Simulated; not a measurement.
Runs of the program on InTe. It takes space group Pm-3m (No. 221, cubic). The conventional cell has a = 3.882 Å, b = 3.882 Å, c = 3.882 Å, α = 90.00°, β = 90.00°, γ = 90.00°. Te (site symmetry m-3m) is surrounded by 8 In at 3.36 Å. In (site symmetry m-3m) is surrounded by 8 Te at 3.36 Å. The cell comes from a database or a generator and needn't be the stable form of this composition.

```tsv
task	level	spin	cell	k mesh	points for each segment of the path	gap on the mesh (eV)	pressure (GPa)
relaxation of cell and atoms	RPBE	off	relaxed	7 × 7 × 7	-	none	0.0
band structure	RPBE	off	as given	7 × 7 × 7	14	none	1.6
band structure	PBEsol	SOC, no magnetisation	as given	5 × 5 × 5	14	none	-1.5
band structure	LDA	off	as given	7 × 7 × 7	14	none	-3.7
band structure	revPBE	off	as given	7 × 7 × 7	14	none	(a)
```

Alike in all rows: potentials or basis built-in PAW; cutoff (eV) 420; smearing fermi-dirac 0.05 eV.

Fill in the values left out.

(a) 1.1.

Caveats: the PAW data sets come from PBE, with cores solved anew for the run's functional, which leaves a small shift of forces and pressure; spin-orbit coupling is left out, which moves the levels of the heavy elements (some runs); the plane-wave basis is chosen anew once the cell has moved, so the energies of steps on either side of that aren't comparable (some runs).

A k mesh can miss the band edges, and rows without SOC leave out spin-orbit coupling on In, Te.

A gap of «none» marks a metal or a gap under the smearing width.

Runs at the PBE level aren't shown here.

Wall time of the runs with 2 atoms in the input: revPBE band structure, 4.4 s; RPBE band structure, 4.9 s; LDA band structure, 5.7 s; RPBE cell relaxation, 8.1 s; PBEsol band structure with spin-orbit coupling, 33 s. They ran on 2 threads of Intel Xeon at 2.5 GHz (Skylake/Cascade Lake). The times give a sense of scale, and aren't a controlled comparison. The hosts were shared, so the times are rough. The program was a development build.
